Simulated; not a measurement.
Runs of the program on Pb. It takes space group Fd-3m (No. 227, cubic). Conventional cell: a = 6.878 Å, b = 6.878 Å, c = 6.878 Å, α = 90.00°, β = 90.00°, γ = 90.00°. Pb (site symmetry -43m) has 4 Pb at 2.98 Å as nearest neighbours. This isn't the form of Pb at room conditions, which is fcc.

| task | level | smearing | gap on the mesh (eV) | pressure (GPa) |
| --- | --- | --- | --- | --- |
| band structure | r2SCAN | fermi-dirac 0.05 eV | - | (a) |
| single point | PBEsol | gaussian 0.02 eV | none | 0.4 |
| band structure | PBEsol | fermi-dirac 0.05 eV | - | 0.5 |
| band structure | LDA | fermi-dirac 0.05 eV | - | -0.7 |
| single point | PBE | gaussian 0.1 eV | none | 2.4 |
| single point | PBE | gaussian 0.05 eV | none | 2.4 |

Alike in all rows: potentials or basis all-electron LAPW, scalar-relativistic; no spin polarisation; cell as given; k mesh 7 × 7 × 7; cutoff (eV) 231; basis error allowed 0.001 eV/atom.

Estimate the missing entries.

(a) 1.1.

Caveats: spin-orbit coupling is left out, which moves the levels of the heavy elements (some runs).

A k mesh can miss the band edges, and the runs leave out spin-orbit coupling on Pb.

A gap of «none» marks a metal or a gap under the smearing width.

Wall-clock times with 2 atoms in the input: PBE single point (2 runs), 9.3 to 9.7 s each; PBEsol single point, 10 s; LDA band structure, 26 s; PBEsol band structure, 27 s; r2SCAN band structure, 31 s. They ran on one thread of Arm Neoverse V1 or Arm Neoverse V2. This isn't a like-for-like benchmark. The hosts were shared with other jobs. The program was a development build.
